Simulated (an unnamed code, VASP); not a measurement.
Two plane-wave programs on CuCl2

File INCAR:

```
SYSTEM = CuCl2
ALGO = Normal ; EDIFF = 1E-7
ENCUT = 520 ; GGA = PE
ISIF = 2 ; ISMEAR = -1
LASPH = .TRUE. ; LCHARG = .FALSE.
LREAL = .FALSE. ; LWAVE = .FALSE.
NBANDS = 20 ; NELM = 100
PREC = Accurate ; SIGMA = 0.05
```

Contents of KPOINTS:

```
k-points
0
G
  8 8 8
  0 0 0
```

Contents of POSCAR:

```
CuCl2
1.0
   -2.2088285535      2.2088285535      6.7198656859
    2.2088285535     -2.2088285535      6.7198656859
    2.2088285535      2.2088285535     -6.7198656859
Cu Cl
1 2
Direct
    0.0000000000      0.0000000000      0.0000000000
    0.0000000000      0.5000000000      0.5000000000
    0.5000000000      0.0000000000      0.5000000000
```

File input.yaml:

```yaml
crystal:
  lattice:
    - [-2.2088285535, 2.2088285535, 6.7198656859]
    - [2.2088285535, -2.2088285535, 6.7198656859]
    - [2.2088285535, 2.2088285535, -6.7198656859]
  atoms:
    - { symbol: Cu, position: [0.0, 0.0, 0.0] }
    - { symbol: Cl, position: [0.0, 0.5, 0.5] }
    - { symbol: Cl, position: [0.5, 0.0, 0.5] }
hamiltonian:
  xc: pbe
  pseudopotentials: { kind: paw }
kpoints:
  mp_grid: { grid: [8, 8, 8] }
scf:
  occupations: { method: fermi_dirac, width: 0.05 }
output:
  forces: true
  stress: true
  eigenvalues: true
  write_density: true
  write_potential: true
  elf: true
  volumetric_format: npy
```

Change from the starting cell: volume scaled by 0.94.

Alike in both runs: task single point; functional PBE; k mesh 8 × 8 × 8; occupations fermi-dirac, width 0.05 eV; no spin polarisation.

|  | VASP | unnamed code |
| --- | --- | --- |
| version | VASP 6.6.1 | unnamed code |
| potentials or method | VASP PAW PBE potentials, release 64 (Cu, Cl) | unnamed-code PAW |
| plane-wave cutoff (eV) | 520 | 420 |
| valence electrons in the cell | 25 | 33 |

The unnamed code gave:

```
gap on the k mesh at the Fermi level (eV)       : none
pressure (GPa)                                  : 1.9
largest component of the traceless stress (GPa) : 1.93
```

Question: Which values does VASP return?

Answer: gap on the k mesh at the Fermi level (eV): none; pressure (GPa): 1.9; largest component of the traceless stress (GPa): 1.97.

A gap of «none» marks a metal or a gap that the smearing closes. The two sets of potentials don't hold the same shells in valence.

Caveats: an odd number of electrons without spin polarisation forces a metal; a magnetic or distorted state may lie lower; the run has no spin polarisation; semilocal functionals often make such compounds metallic where correlation or magnetic order opens a gap, which also shifts bond lengths.

Cost of the runs:

- unnamed code: 6.6 s of wall time on 2 threads of an Arm Neoverse V2, started by `dft run input.yaml --threads 2 --pin off --max-ram 5120MiB --backend cpu --events-out ev --progress --plain --runs-dir out`.

Each run was timed once on a host shared with other jobs, which can slow it. A time includes anything else that the run computed. The unnamed code was a development build. These times show the scale of the cost.
